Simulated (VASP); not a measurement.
SmNiC2, 4 atoms in the cell. Symmetry: Amm2, No. 38, orthorhombic system. Conventional cell: a = 3.755 Å, b = 4.500 Å, c = 6.050 Å, α = 90.00°, β = 90.00°, γ = 90.00°. Sm (site symmetry mm2) is surrounded by 8 C at 2.70 to 2.73 Å and 6 Ni at 3.01 Å. Ni (site symmetry mm2) is surrounded by 4 C at 1.95 to 1.99 Å. C (site symmetry m) has 1 C at 1.36 Å as nearest neighbours. The cell is a database's computed one.

| Property | Result |
| --- | --- |
| Program | VASP 6.6.1 |
| Task | single point |
| Functional | PBE |
| Potentials or basis | VASP PAW PBE potentials, release 64 (Sm, Ni, C) |
| Cutoff | 520 eV |
| k mesh | 7 × 7 × 7 |
| Occupations | fermi-dirac, width 0.05 eV |
| Spin | collinear spin, ferromagnetic start |
| Starting moments | [6.5, 2.5, 0.0, 0.0] μB |
| Further INCAR settings | ALGO = Normal; EDIFF = 1e-07 |

Potentials or basis: VASP PAW PBE potentials, release 64 (Sm, Ni, C).

The run is started by

```console
$ cat potpaw_PBE.64/Sm/POTCAR potpaw_PBE.64/Ni/POTCAR potpaw_PBE.64/C/POTCAR > POTCAR
$ mpirun -np 1 vasp_std > vasp.out
```

Hardware: 1 thread of Intel(R) Xeon(R) Platinum 8375C CPU @ 2.90GHz (Ice Lake), on a shared host.

Question: Estimate the wall time of this run.

Answer: It took 10 min on 1 thread of Intel(R) Xeon(R) Platinum 8375C CPU @ 2.90GHz (Ice Lake), with other jobs on the host, peak memory 0.3 GiB. Counts: scf iterations 37, k points 64.
